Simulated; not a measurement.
YRh: do energies and stresses tell the same story?

Level of theory: DFT PBEsol, scalar-relativistic, plane waves, PAW.

Cutoff 420 eV; k points 12×12×12 on the computed 2-atom cell (Γ-centred); Gaussian smearing, width 0.10 eV; no spin polarisation.

Relaxed cell: Pm-3m, a = 3.383 Å, b = 3.383 Å, c = 3.383 Å, α = 90.00°, β = 90.00°, γ = 90.00°, 2 atoms in the primitive cell. Whether it is the stable form of this composition wasn't checked.

Energies at zero smearing and pressures from the stress tensor, at volumes with shape and atoms relaxed:
```tsv
V (Å³/atom)	E − E(first) (meV/atom)	P (GPa)
18.204	0.00	8.61
18.785	-22.51	3.96
19.365	-29.47	0.01
19.946	-23.19	-3.36
20.527	-5.61	-6.23
```

Q: Check P = −dE/dV between neighbouring volumes, and get the bulk modulus from the pressures alone.

A: With 1 eV/Å³ = 160.2 GPa:
```json
{"middle V (Å³/atom)": "18.494", "−ΔE/ΔV (GPa)": "6.208", "mean P (GPa)": "6.285"}
{"middle V (Å³/atom)": "19.075", "−ΔE/ΔV (GPa)": "1.919", "mean P (GPa)": "1.984"}
{"middle V (Å³/atom)": "19.656", "−ΔE/ΔV (GPa)": "-1.733", "mean P (GPa)": "-1.678"}
{"middle V (Å³/atom)": "20.237", "−ΔE/ΔV (GPa)": "-4.847", "mean P (GPa)": "-4.798"}
```

The two differ by 0.08 GPa at most. The mean of two end pressures misses the average over a step by about ΔV² P″/12, up to 0.06 GPa here; with that taken off 0.01 GPa remains. Around V = 19.365 Å³/atom, the two neighbours give B = −V ΔP/ΔV = 19.365 × 7.32 / 1.162 = 122.1 GPa, against B0 = 121.5 GPa from the Birch–Murnaghan fit of the energies.

Wall time of the runs with 2 atoms in the input, where recorded: PBEsol single point (5 runs), 2.9 to 17 s each on one thread of Arm Neoverse V1; PBEsol cell relaxation, 9.6 s on 2 threads of Intel Xeon Platinum 8488C (Sapphire Rapids). Launch command of the longest: `dft run input.yaml --threads 1 --pin off --max-ram 2560MiB --backend cpu --events-out ev --progress --plain --runs-dir out`. This isn't a like-for-like benchmark. The hosts were shared with other jobs. The program was a development build.
